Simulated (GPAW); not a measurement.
# Ta2CN (P4/mmm) in GPAW: a series of runs

Aim: see how the results for Ta2CN move with the level of theory and the settings. Levels: PBEsol, PBEsol+D3. Tasks: relaxation of cell and atoms.

Everything below comes from runs of GPAW 26.7.0. Logs are shortened: lines on timing, memory, paths and dates and some standing lists are left out, and cuts for length are marked. The log counts tension as positive stress, the text compression.

### 1 The structure

It takes space group P4/mmm (No. 123, tetragonal). The conventional cell has a = 3.147 Å, b = 3.147 Å, c = 4.458 Å, α = 90.00°, β = 90.00°, γ = 90.00°. Ta (site symmetry 4/mmm) is surrounded by 4 C at 2.23 Å and 2 N at 2.23 Å. Around Ta (site symmetry 4/mmm) lie 4 N at 2.23 Å and 2 C at 2.23 Å. Around N (site symmetry 4/mmm) lie 6 Ta at 2.23 Å. C (site symmetry 4/mmm) is surrounded by 6 Ta at 2.23 Å.

The cell comes from a database or a generator and needn't be the stable form of this composition.

### 2 Relaxation of cell and atoms, PBEsol

Contents of run.py:

```python
from ase import Atoms
from ase.filters import FrechetCellFilter
from ase.io import write
from ase.optimize import BFGS
from gpaw import GPAW, PW, setup_paths

setup_paths.insert(0, '.')

atoms = Atoms(['Ta', 'Ta', 'N', 'C'],
              cell=[[3.146767, 0.0, 0.0],
                    [0.0, 3.146767, 0.0],
                    [0.0, 0.0, 4.4577]],
              scaled_positions=[[0.5, 0.5, 0.5],
                                [0.0, 0.0, 0.0],
                                [0.5, 0.5, 0.0],
                                [0.0, 0.0, 0.5]],
              pbc=True)

calc = GPAW(mode=PW(800),
            xc='PBEsol',
            kpts={'size': (6, 6, 5), 'gamma': True},
            occupations={'name': 'fermi-dirac', 'width': 0.05},
            nbands=33,
            convergence={'density': 1e-05, 'forces': 0.0001},
            maxiter=150,
            txt='gpaw.txt')
atoms.calc = calc
opt = BFGS(FrechetCellFilter(atoms), trajectory='relax.traj', logfile='-')
done = opt.run(fmax=0.02, steps=60)
calc.write('gs.gpw')
write('result.traj', atoms)
print('Converged:', done)
print('Cell:', atoms.cell.cellpar().round(4))
print('Volume:', round(atoms.get_volume(), 4))
print(atoms.get_scaled_positions().round(5))
```

Potentials or basis: PAW data sets generated in the run's folder for this functional, pw.

Command:

```sh
$ gpaw-setup -f PBEsol C N Ta
$ OMP_NUM_THREADS=1 python run.py
```

gpaw.txt:

```text
__  _  _
 | _ |_)|_||  |
 |__||  | ||/\| - 26.7.0

Input parameters:
  mode=PW(ecut=800.0),
  convergence={'density': 1e-05, 'forces': 0.0001},
  kpts=MonkhorstPack(size=(6, 6, 5), gamma=True),
  maxiter=150,
  nbands=33,
  occupations=Occupations(name='fermi-dirac', width=0.05),
  xc=XC(name='PBEsol')

Diagonalizing LCAO Hamiltonian
Converting LCAO to pw mode
   .-------.
  /|       |
 * |       |
 | |  Ta   |
 C |       |
 | .-------.
 |/   N   /
 Ta------*

Atoms  # Å, Bohr magnetons
|   | symbol |        x |        y |        z |    initial magnetic moments |
|---|--------|----------|----------|----------|-----------------------------|
| 0 |     Ta | 1.573384 | 1.573384 | 2.228850 | ( 0.0000,  0.0000,  0.0000) |
| 1 |     Ta | 0.000000 | 0.000000 | 0.000000 | ( 0.0000,  0.0000,  0.0000) |
| 2 |      N | 1.573384 | 1.573384 | 0.000000 | ( 0.0000,  0.0000,  0.0000) |
| 3 |      C | 0.000000 | 0.000000 | 2.228850 | ( 0.0000,  0.0000,  0.0000) |

Unit cell  # Å
| periodic |        x |        y |        z |  lengths |    angles |
|----------|----------|----------|----------|----------|-----------|
|      yes | 3.146767 | 0.000000 | 0.000000 | 3.146767 | 90.000000 |
|      yes | 0.000000 | 3.146767 | 0.000000 | 3.146767 | 90.000000 |
|      yes | 0.000000 | 0.000000 | 4.457700 | 4.457700 | 90.000000 |

Number of symmetries: 16
Symmetry operations  # r_c * U_cc + t_c -> r_c
|    | kind |            matrix            |
|----|------|------------------------------|
|  0 |  E   |  1, 0, 0,  0, 1, 0,  0, 0, 1 |
|  1 |  σ   |  1, 0, 0,  0, 1, 0,  0, 0,-1 |
|  2 |  σ   |  1, 0, 0,  0,-1, 0,  0, 0, 1 |
|  3 |  C2  |  1, 0, 0,  0,-1, 0,  0, 0,-1 |
|  4 |  σ   |  0, 1, 0,  1, 0, 0,  0, 0, 1 |
|  5 |  C2  |  0, 1, 0,  1, 0, 0,  0, 0,-1 |
|  6 |  C4  |  0, 1, 0, -1, 0, 0,  0, 0, 1 |
|  7 |  S4  |  0, 1, 0, -1, 0, 0,  0, 0,-1 |
|  8 |  C4  |  0,-1, 0,  1, 0, 0,  0, 0, 1 |
[... 223 lines left out ...]
No gap
No difference between direct/indirect transitions

Stress tensor  # eV/Ang^3
|        x |        y |        z |
|----------|----------|----------|
| 0.066035 | 0.000000 | 0.000000 |
| 0.000000 | 0.066035 | 0.000000 |
| 0.000000 | 0.000000 | 0.053152 |

Forces  # eV/Ang
|       x |       y |       z |
|---------|---------|---------|
| 0.00000 | 0.00000 | 0.00000 |  # Ta   0
| 0.00000 | 0.00000 | 0.00000 |  # Ta   1
| 0.00000 | 0.00000 | 0.00000 |  # N    2
| 0.00000 | 0.00000 | 0.00000 |  # C    3

Interpolating wave functions to new cell
   .-------.
  /|       |
 * |       |
 | |  Ta   |
 | |       |
 C .-------.
 |/   N   /
 Ta------*

Atoms  # Å, Bohr magnetons
|   | symbol |        x |        y |        z |    initial magnetic moments |
|---|--------|----------|----------|----------|-----------------------------|
| 0 |     Ta | 1.569294 | 1.569294 | 2.224186 | ( 0.0000,  0.0000,  0.0000) |
| 1 |     Ta | 0.000000 | 0.000000 | 0.000000 | ( 0.0000,  0.0000,  0.0000) |
| 2 |      N | 1.569294 | 1.569294 | 0.000000 | ( 0.0000,  0.0000,  0.0000) |
| 3 |      C | 0.000000 | 0.000000 | 2.224186 | ( 0.0000,  0.0000,  0.0000) |

Unit cell  # Å
| periodic |        x |        y |        z |  lengths |    angles |
|----------|----------|----------|----------|----------|-----------|
|      yes | 3.138588 | 0.000000 | 0.000000 | 3.138588 | 90.000000 |
|      yes | 0.000000 | 3.138588 | 0.000000 | 3.138588 | 90.000000 |
|      yes | 0.000000 | 0.000000 | 4.448372 | 4.448372 | 90.000000 |

Number of symmetries: 16
Symmetry operations  # r_c * U_cc + t_c -> r_c
|    | kind |            matrix            |
|----|------|------------------------------|
|  0 |  E   |  1, 0, 0,  0, 1, 0,  0, 0, 1 |
|  1 |  σ   |  1, 0, 0,  0, 1, 0,  0, 0,-1 |
|  2 |  σ   |  1, 0, 0,  0,-1, 0,  0, 0, 1 |
|  3 |  C2  |  1, 0, 0,  0,-1, 0,  0, 0,-1 |
|  4 |  σ   |  0, 1, 0,  1, 0, 0,  0, 0, 1 |
|  5 |  C2  |  0, 1, 0,  1, 0, 0,  0, 0,-1 |
|  6 |  C4  |  0, 1, 0, -1, 0, 0,  0, 0, 1 |
|  7 |  S4  |  0, 1, 0, -1, 0, 0,  0, 0,-1 |
|  8 |  C4  |  0,-1, 0,  1, 0, 0,  0, 0, 1 |
[... 220 lines left out ...]
No gap
No difference between direct/indirect transitions

Stress tensor  # eV/Ang^3
|        x |        y |        z |
|----------|----------|----------|
| 0.051181 | 0.000000 | 0.000000 |
| 0.000000 | 0.051181 | 0.000000 |
| 0.000000 | 0.000000 | 0.040082 |

Forces  # eV/Ang
|        x |        y |       z |
|----------|----------|---------|
|  0.00000 |  0.00000 | 0.00000 |  # Ta   0
|  0.00000 |  0.00000 | 0.00000 |  # Ta   1
|  0.00000 |  0.00000 | 0.00000 |  # N    2
| -0.00000 | -0.00000 | 0.00000 |  # C    3

Interpolating wave functions to new cell
[... 254 lines left out ...]
No gap
No difference between direct/indirect transitions

Stress tensor  # eV/Ang^3
|         x |         y |         z |
|-----------|-----------|-----------|
| -0.000817 |  0.000000 |  0.000000 |
|  0.000000 | -0.000817 |  0.000000 |
|  0.000000 |  0.000000 | -0.004461 |

Forces  # eV/Ang
|        x |       y |       z |
|----------|---------|---------|
|  0.00000 | 0.00000 | 0.00000 |  # Ta   0
| -0.00000 | 0.00000 | 0.00000 |  # Ta   1
| -0.00000 | 0.00000 | 0.00000 |  # N    2
|  0.00000 | 0.00000 | 0.00000 |  # C    3

Interpolating wave functions to new cell
[... 253 lines left out ...]
No gap
No difference between direct/indirect transitions

Stress tensor  # eV/Ang^3
|        x |        y |         z |
|----------|----------|-----------|
| 0.000989 | 0.000000 |  0.000000 |
| 0.000000 | 0.000989 |  0.000000 |
| 0.000000 | 0.000000 | -0.002330 |

Forces  # eV/Ang
|        x |        y |       z |
|----------|----------|---------|
| -0.00000 |  0.00000 | 0.00000 |  # Ta   0
|  0.00000 | -0.00000 | 0.00000 |  # Ta   1
| -0.00000 | -0.00000 | 0.00000 |  # N    2
|  0.00000 |  0.00000 | 0.00000 |  # C    3

Interpolating wave functions to new cell
[... 198 lines left out ...]
SCF iterations
|iter     | |      energy | eigst |  dens |force |
|---------|-|-------------|-------|-------|------|
|iter:   1| |  -43.010508 | -4.90 |       |      |
|iter:   2| |  -43.010510 | -8.04c| -3.53 |      |
|iter:   3| |  -43.010522c| -6.92 | -3.55 |      |
|iter:   4| |  -43.010530c| -7.68c| -4.18 |      |
|iter:   5| |  -43.010526c| -7.80c| -4.34 |      |
|iter:   6| |  -43.010525c| -8.34c| -4.69 |      |
|iter:   7| |  -43.010526c| -8.83c| -4.94 |      |
|iter:   8| |  -43.010526c| -9.71c| -5.57c|      |
|iter:   9| |  -43.010526c|-10.36c| -5.90c|-28.49c|

Converged in 9 steps
Energy contributions relative to reference atoms: (reference = -850591.212673)

Energy contributions:
  Kinetic:          36.302272
  Coulomb:         -37.386766
  Zero:             -0.259118
  External:          0.000000
  Xc:              -41.660881
  Entropy:          -0.012065
  Spinorbit:         0.000000
  ----------------------------
  Free energy:     -43.016558
  Extrapolated:    -43.010526
[... 28 lines left out ...]
No gap
No difference between direct/indirect transitions

Stress tensor  # eV/Ang^3
|        x |        y |         z |
|----------|----------|-----------|
| 0.001047 | 0.000000 |  0.000000 |
| 0.000000 | 0.001047 |  0.000000 |
| 0.000000 | 0.000000 | -0.001584 |

Forces  # eV/Ang
|        x |       y |       z |
|----------|---------|---------|
| -0.00000 | 0.00000 | 0.00000 |  # Ta   0
|  0.00000 | 0.00000 | 0.00000 |  # Ta   1
| -0.00000 | 0.00000 | 0.00000 |  # N    2
|  0.00000 | 0.00000 | 0.00000 |  # C    3

# Writing to gs.gpw (mode='')
```

Wall time 3.4 min (1 thread of Intel Xeon Platinum 8259CL at 2.50GHz (Skylake/Cascade Lake), shared host); peak memory 0.3 GiB.

Results:

```yaml
Free_energy: -43.0166 eV
Relaxed_volume: 10.71 Å³/atom
Relaxed_cell: a = 3.113 Å, b = 3.113 Å, c = 4.421 Å, α = 90.00°, β = 90.00°, γ = 90.00°
Space_group_after_relaxing_to_0.05_Å: P4/mmm (No. 123)
Energy_gained_by_relaxing: 9.6 meV/atom
Ionic_steps: 5
Pressure_after_relaxing: 0.0 GPa
Band_gap_on_the_k_mesh: none (metal or under the smearing width)
```

The path:
| step | energy change (eV) | largest force (eV/Å) | pressure (GPa) | volume (Å³) |
| --- | --- | --- | --- | --- |
| 1 | 0.0000 | 0.0000 | -9.89 | 44.14 |
| 2 | -0.0169 | 0.0000 | -7.61 | 43.82 |
| 3 | -0.0383 | 0.0000 | 0.33 | 42.80 |
| 4 | -0.0384 | 0.0000 | 0.02 | 42.83 |
| 5 | -0.0384 | 0.0000 | -0.03 | 42.84 |

Final structure:
```
Ta N C
1.0
     3.11280    0.00000    0.00000
     0.00000    3.11280    0.00000
     0.00000    0.00000    4.42107
Ta N C
2 1 1
Direct
  0.50000 0.50000 0.50000
  0.00000 0.00000 0.00000
  0.50000 0.50000 0.00000
  0.00000 0.00000 0.50000
```

Caveat: the real-space grid changes only in steps as the cell moves. The run has no spin-orbit coupling, so splittings on Ta are missing.

### 3 Relaxation of cell and atoms, PBEsol+D3

run.py: that of step 2 with these lines changed.

```diff
@@ -1,2 +1,3 @@
 from ase import Atoms
+from ase.calculators.mixing import SumCalculator
 from ase.filters import FrechetCellFilter
@@ -4,2 +5,3 @@
 from ase.optimize import BFGS
+from dftd3.ase import DFTD3
 from gpaw import GPAW, PW, setup_paths
@@ -26,3 +28,3 @@
             txt='gpaw.txt')
-atoms.calc = calc
+atoms.calc = SumCalculator([calc, DFTD3(method='pbesol', damping='d3zero')])
 opt = BFGS(FrechetCellFilter(atoms), trajectory='relax.traj', logfile='-')
```

Potentials or basis: PAW data sets generated in the run's folder for this functional, pw.

Command:

```sh
$ gpaw-setup -f PBEsol C N Ta
$ OMP_NUM_THREADS=1 python run.py
```

gpaw.txt:

```text
__  _  _
 | _ |_)|_||  |
 |__||  | ||/\| - 26.7.0

Input parameters:
  mode=PW(ecut=800.0),
  convergence={'density': 1e-05, 'forces': 0.0001},
  kpts=MonkhorstPack(size=(6, 6, 5), gamma=True),
  maxiter=150,
  nbands=33,
  occupations=Occupations(name='fermi-dirac', width=0.05),
  xc=XC(name='PBEsol')

Diagonalizing LCAO Hamiltonian
Converting LCAO to pw mode
   .-------.
  /|       |
 * |       |
 | |  Ta   |
 C |       |
 | .-------.
 |/   N   /
 Ta------*

Atoms  # Å, Bohr magnetons
|   | symbol |        x |        y |        z |    initial magnetic moments |
|---|--------|----------|----------|----------|-----------------------------|
| 0 |     Ta | 1.573384 | 1.573384 | 2.228850 | ( 0.0000,  0.0000,  0.0000) |
| 1 |     Ta | 0.000000 | 0.000000 | 0.000000 | ( 0.0000,  0.0000,  0.0000) |
| 2 |      N | 1.573384 | 1.573384 | 0.000000 | ( 0.0000,  0.0000,  0.0000) |
| 3 |      C | 0.000000 | 0.000000 | 2.228850 | ( 0.0000,  0.0000,  0.0000) |

Unit cell  # Å
| periodic |        x |        y |        z |  lengths |    angles |
|----------|----------|----------|----------|----------|-----------|
|      yes | 3.146767 | 0.000000 | 0.000000 | 3.146767 | 90.000000 |
|      yes | 0.000000 | 3.146767 | 0.000000 | 3.146767 | 90.000000 |
|      yes | 0.000000 | 0.000000 | 4.457700 | 4.457700 | 90.000000 |

Number of symmetries: 16
Symmetry operations  # r_c * U_cc + t_c -> r_c
|    | kind |            matrix            |
|----|------|------------------------------|
|  0 |  E   |  1, 0, 0,  0, 1, 0,  0, 0, 1 |
|  1 |  σ   |  1, 0, 0,  0, 1, 0,  0, 0,-1 |
|  2 |  σ   |  1, 0, 0,  0,-1, 0,  0, 0, 1 |
|  3 |  C2  |  1, 0, 0,  0,-1, 0,  0, 0,-1 |
|  4 |  σ   |  0, 1, 0,  1, 0, 0,  0, 0, 1 |
|  5 |  C2  |  0, 1, 0,  1, 0, 0,  0, 0,-1 |
|  6 |  C4  |  0, 1, 0, -1, 0, 0,  0, 0, 1 |
|  7 |  S4  |  0, 1, 0, -1, 0, 0,  0, 0,-1 |
|  8 |  C4  |  0,-1, 0,  1, 0, 0,  0, 0, 1 |
[... 223 lines left out ...]
No gap
No difference between direct/indirect transitions

Stress tensor  # eV/Ang^3
|        x |        y |        z |
|----------|----------|----------|
| 0.066035 | 0.000000 | 0.000000 |
| 0.000000 | 0.066035 | 0.000000 |
| 0.000000 | 0.000000 | 0.053152 |

Forces  # eV/Ang
[... 774 lines left out ...]
  Xc:              -42.743264
  Entropy:          -0.011956
  Spinorbit:         0.000000
  ----------------------------
  Free energy:     -43.003608
  Extrapolated:    -42.997630
[... 31 lines left out ...]
Stress tensor  # eV/Ang^3
|         x |         y |         z |
|-----------|-----------|-----------|
| -0.033738 |  0.000000 |  0.000000 |
|  0.000000 | -0.033738 |  0.000000 |
|  0.000000 |  0.000000 | -0.036941 |

Forces  # eV/Ang
|        x |        y |       z |
|----------|----------|---------|
| -0.00000 |  0.00000 | 0.00000 |  # Ta   0
|  0.00000 |  0.00000 | 0.00000 |  # Ta   1
| -0.00000 | -0.00000 | 0.00000 |  # N    2
| -0.00000 | -0.00000 | 0.00000 |  # C    3

Interpolating wave functions to new cell

       C    Ta

       Ta   N

Atoms  # Å, Bohr magnetons
|   | symbol |        x |        y |         z |    initial magnetic moments |
|---|--------|----------|----------|-----------|-----------------------------|
| 0 |     Ta | 1.548466 | 1.548466 |  2.199006 | ( 0.0000,  0.0000,  0.0000) |
| 1 |     Ta | 0.000000 | 0.000000 | -0.000000 | ( 0.0000,  0.0000,  0.0000) |
| 2 |      N | 1.548466 | 1.548466 |  0.000000 | ( 0.0000,  0.0000,  0.0000) |
| 3 |      C | 0.000000 | 0.000000 |  2.199006 | ( 0.0000,  0.0000,  0.0000) |

Unit cell  # Å
| periodic |         x |         y |        z |  lengths |    angles |
|----------|-----------|-----------|----------|----------|-----------|
|      yes |  3.096932 | -0.000000 | 0.000000 | 3.096932 | 90.000000 |
|      yes | -0.000000 |  3.096932 | 0.000000 | 3.096932 | 90.000000 |
|      yes |  0.000000 |  0.000000 | 4.398013 | 4.398013 | 90.000000 |

Number of symmetries: 16
Symmetry operations  # r_c * U_cc + t_c -> r_c
|    | kind |            matrix            |
|----|------|------------------------------|
|  0 |  E   |  1, 0, 0,  0, 1, 0,  0, 0, 1 |
|  1 |  σ   |  1, 0, 0,  0, 1, 0,  0, 0,-1 |
|  2 |  σ   |  1, 0, 0,  0,-1, 0,  0, 0, 1 |
|  3 |  C2  |  1, 0, 0,  0,-1, 0,  0, 0,-1 |
|  4 |  σ   |  0, 1, 0,  1, 0, 0,  0, 0, 1 |
|  5 |  C2  |  0, 1, 0,  1, 0, 0,  0, 0,-1 |
|  6 |  C4  |  0, 1, 0, -1, 0, 0,  0, 0, 1 |
|  7 |  S4  |  0, 1, 0, -1, 0, 0,  0, 0,-1 |
|  8 |  C4  |  0,-1, 0,  1, 0, 0,  0, 0, 1 |
[... 165 lines left out ...]
SCF iterations
|iter     | |      energy | eigst |  dens |force |
|---------|-|-------------|-------|-------|------|
|iter:   1| |  -42.997602 | -5.46 |       |      |
|iter:   2| |  -42.997604 | -8.12c| -3.58 |      |
|iter:   3| |  -42.997616c| -7.33 | -3.60 |      |
|iter:   4| |  -42.997616c| -7.65c| -4.21 |      |
|iter:   5| |  -42.997617c| -8.30c| -4.71 |      |
|iter:   6| |  -42.997616c| -8.73c| -4.84 |      |
|iter:   7| |  -42.997616c| -9.31c| -5.24c|      |
|iter:   8| |  -42.997616c|-10.20c| -6.12c|-27.83c|

Converged in 8 steps
Energy contributions relative to reference atoms: (reference = -850591.212673)

Energy contributions:
  Kinetic:          42.874374
  Coulomb:         -42.864491
  Zero:             -0.256910
  External:          0.000000
  Xc:              -42.744608
  Entropy:          -0.011965
  Spinorbit:         0.000000
  ----------------------------
  Free energy:     -43.003599
  Extrapolated:    -42.997616
[... 31 lines left out ...]
Stress tensor  # eV/Ang^3
|         x |         y |         z |
|-----------|-----------|-----------|
| -0.033952 | -0.000000 |  0.000000 |
| -0.000000 | -0.033952 |  0.000000 |
|  0.000000 |  0.000000 | -0.036635 |

Forces  # eV/Ang
|        x |        y |       z |
|----------|----------|---------|
|  0.00000 | -0.00000 | 0.00000 |  # Ta   0
| -0.00000 | -0.00000 | 0.00000 |  # Ta   1
| -0.00000 |  0.00000 | 0.00000 |  # N    2
|  0.00000 |  0.00000 | 0.00000 |  # C    3

# Writing to gs.gpw (mode='')
```

Run time: 3.4 min. Hardware: 1 thread of Intel Xeon Platinum 8259CL at 2.50GHz (Skylake/Cascade Lake), shared host; peak memory 0.31 GiB.

What came out:

| Quantity | Value |
| --- | --- |
| Free energy | -44.2172 eV |
| Relaxed volume | 10.55 Å³/atom |
| Relaxed cell | a = 3.097 Å, b = 3.097 Å, c = 4.398 Å, α = 90.00°, β = 90.00°, γ = 90.00° |
| Space group after relaxing (to 0.05 Å) | P4/mmm (No. 123) |
| Energy gained by relaxing | 22.7 meV/atom |
| Ionic steps | 5 |
| Pressure after relaxing | 0.0 GPa |
| Band gap on the k mesh | none (metal or under the smearing width) |
| Dispersion energy per atom | -0.303 eV |

Stress tensor (GPa, compression positive):
```
-0.14  0.00  0.00
 0.00 -0.14  0.00
 0.00  0.00  0.26
```

The path:
| step | energy change (eV) | largest force (eV/Å) | pressure (GPa) | volume (Å³) |
| --- | --- | --- | --- | --- |
| 1 | 0.0000 | 0.0000 | -14.99 | 44.14 |
| 2 | -0.0392 | 0.0000 | -11.61 | 43.66 |
| 3 | -0.0904 | 0.0000 | 0.71 | 42.10 |
| 4 | -0.0908 | 0.0000 | -0.01 | 42.18 |
| 5 | -0.0909 | 0.0000 | 0.00 | 42.18 |

Final structure:
```xyz
4
Lattice="3.0969 0.0000 0.0000 0.0000 3.0969 0.0000 0.0000 0.0000 4.3980" Properties=species:S:1:pos:R:3 pbc="T T T"
Ta    1.5485    1.5485    2.1990
Ta    0.0000    0.0000    0.0000
N     1.5485    1.5485    0.0000
C     0.0000    0.0000    2.1990
```

Caveat: the real-space grid changes only in steps as the cell moves; pairwise dispersion overbinds metals, which lowers pressure and volume.
